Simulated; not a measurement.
**Trial structures of Na2CO3**

Na2CO3 was placed in 10 structures, taken from a database of computed structures, borrowed from other compounds or built from prototypes, and relaxed with PBEsol and then r2SCAN+rVV10 in a PAW code, symmetry kept. Energies are static, from a final single point; gaps are the least over its mesh and special points. Computed values for non-magnetic cells; some structures come from databases, others from prototypes and may be hypothetical.

```csv
start,ends in,volume (Å³/atom),"energy, r2SCAN+rVV10 (meV/atom)","gap, r2SCAN+rVV10 (eV)",shaken (PBEsol)
K2NaCl3 type (No. 164),P-3m1,9.22,1911,metal,falls 1206 meV
database cell C2/m (12 atoms) (b),C2/m,11.01,0,4.87,not tested
Y2Cu3Si type (No. 25),Pm,12.88,744,metal,falls 9 meV
Hf2CuSb3 type (No. 115),P-4m2,10.49,2528,metal,not tested
Ca2ZnGa3 type (No. 8),Cm,9.83,402,4.18,falls 350 meV
Cu2GeS3 type (No. 44),Imm2,10.72,491,3.72,falls 419 meV
database cell P6_3/mmc (12 atoms),P6_3/mmc,11.82,30,3.97,not tested
Mg2SiNi3 type (No. 166),R-3m,9.07,2153,metal,falls 2040 meV
Sr2PdO3 type (No. 71),Immm,15.12,709,1.24,falls 632 meV
database cell C2/m (12 atoms),C2/m,11.00,0,4.87,not tested
```
Energies count from the lowest cell; the last column tells what a randomly displaced small cell does when relaxed without symmetry, which tests only the distortions that fit it.

Of the symmetric cells the lowest is the one started from database cell C2/m (12 atoms), which ends in C2/m (No. 12), 30 meV an atom below the next (database cell P6_3/mmc (12 atoms)). Other structures, not tried here, could lie lower.

The start from database cell C2/m (12 atoms) (b) relaxes into the same structure as database cell C2/m (12 atoms). The falls are PBEsol's, in meV an atom on the shaken cell's own mesh; a cell that falls isn't a minimum, and its place in the table may change once it distorts.

The cells in order of energy (the first three):
- database cell C2/m (12 atoms): C2/m, 11.00 Å³ an atom. Na is surrounded by 9 O at 2.49–2.78 Å; Na is surrounded by 6 O at 2.30–2.32 Å; Na is surrounded by 6 O at 2.26–2.37 Å; C is surrounded by 3 O at 1.29 Å; O is surrounded by 1 C at 1.29 Å and 5 Na at 2.30–2.70 Å; O is surrounded by 1 C at 1.29 Å and 5 Na at 2.26–2.78 Å.
- database cell P6_3/mmc (12 atoms): P6_3/mmc, 11.82 Å³ an atom. Na is surrounded by 6 O at 2.61 Å; Na is surrounded by 6 O at 2.29 Å; C is surrounded by 3 O at 1.29 Å; O is surrounded by 1 C at 1.29 Å and 4 Na at 2.29–2.61 Å.
- Ca2ZnGa3 type (No. 8): Cm, 9.83 Å³ an atom. Na has 6 O at 2.29–2.41 Å; Na has 5 O at 2.24–2.33 Å; C has 4 O at 1.27–1.74 Å; O has 1 C at 1.28 Å and 4 Na at 2.29–2.30 Å; O has 2 C at 1.74 Å and 4 Na at 2.33–2.41 Å; O has 1 C at 1.27 Å and 3 Na at 2.24–2.32 Å.

The lowest symmetric cell:
```yaml
crystal:
  lattice:
    - [4.38105, -2.63177, -0.01327]
    - [4.38105, 2.63177, -0.01327]
    - [-1.36617, 0.00000, 5.73093]
  atoms:
    - { symbol: Na, position: [0.66811, 0.66811, 0.73759] }
    - { symbol: Na, position: [0.33189, 0.33189, 0.26241] }
    - { symbol: Na, position: [0.00000, 0.00000, 0.00000] }
    - { symbol: Na, position: [0.00000, 0.00000, 0.50000] }
    - { symbol: C, position: [0.33639, 0.33639, 0.75065] }
    - { symbol: C, position: [0.66361, 0.66361, 0.24935] }
    - { symbol: O, position: [0.21331, 0.21331, 0.83398] }
    - { symbol: O, position: [0.39053, 0.81285, 0.29282] }
    - { symbol: O, position: [0.18715, 0.60947, 0.70718] }
    - { symbol: O, position: [0.81285, 0.39053, 0.29282] }
    - { symbol: O, position: [0.60947, 0.18715, 0.70718] }
    - { symbol: O, position: [0.78669, 0.78669, 0.16602] }
```

Wall-clock times with 6 to 12 atoms in the input: r2SCAN+rVV10 single point (10 runs), 8.2 s to 2.1 min each; r2SCAN+rVV10 relaxation (10 runs), 39 s to 9.9 min each; PBEsol relaxation (16 runs), 16 s to 20 min each. They ran on 2 to 4 threads of various AMD EPYC, Arm Neoverse and Intel Xeon processors. Launch command of the longest: `dft run input.yaml --threads 2 --pin off --max-ram 2211MiB --backend cpu --events-out ev --progress --plain --runs-dir out`. This isn't a like-for-like benchmark. The hosts were shared, so the times are rough. The program was a development build.
